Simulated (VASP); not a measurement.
**HfBe2 under changes of volume**

One of the cells (13.333 Å³/atom); the others are scaled copies at fixed shape and fractional positions:

```xyz
3
Lattice="3.8045 0.0000 0.0000 -1.9023 3.2948 0.0000 0.0000 0.0000 3.1910" Properties=species:S:1:pos:R:3 pbc="T T T"
Hf    0.0000    0.0000    0.0000
Be    1.9023    1.0983    1.5955
Be    0.0000    2.1965    1.5955
```

The cell comes from a database or a generator and needn't be the stable form of this composition.

* Program: VASP 6.6.1
* Functional: PBE
* Potentials or basis: VASP PAW PBE potentials, release 64 (Hf_pv, Be)
* Cutoff: 520 eV
* k mesh: 8 × 8 × 8
* Occupations: fermi-dirac, width 0.05 eV
* Spin: no spin polarisation

| volume (Å³/atom) | energy over the lowest point (meV/atom) | pressure (GPa) |
| --- | --- | --- |
| 12.287 | 22.24 | 9.5 |
| 12.549 | 9.43 | 6.2 |
| 12.810 | 1.76 | 3.2 |
| 13.333 | 0.00 | -2.0 |
| 13.595 | 5.11 | -4.2 |
| 13.856 | ? | ? |

Question: What does the run at 13.856 Å³/atom give?

Answer: Energy over the lowest point 13.73 meV/atom; pressure -6.3 GPa.

Worked out: A Birch-Murnaghan fit of order 3 (a polynomial in V^(-2/3)) to the other rows has its minimum at 13.12 Å³/atom with B0 = V·E''(V) = 128 GPa and B' = 3.7 at fixed shape and positions, which overstates the stiffness. It gives 13.72 meV/atom at 13.856 Å³/atom, against the run's 13.73, and -dE/dV = -6.3 GPa, against -6.3.

Energies are extrapolated to zero smearing.

Time and hardware: 6 timed runs behind this (PBE equation of state; inputs of 3 atoms) took 14 to 16 s of wall time each (median 14 s), on one MPI rank of Intel Xeon Platinum 8559C (Emerald Rapids). Launch command: `mpirun -np 1 vasp_std > vasp.out`. The hosts were shared with other jobs, which can slow a run.
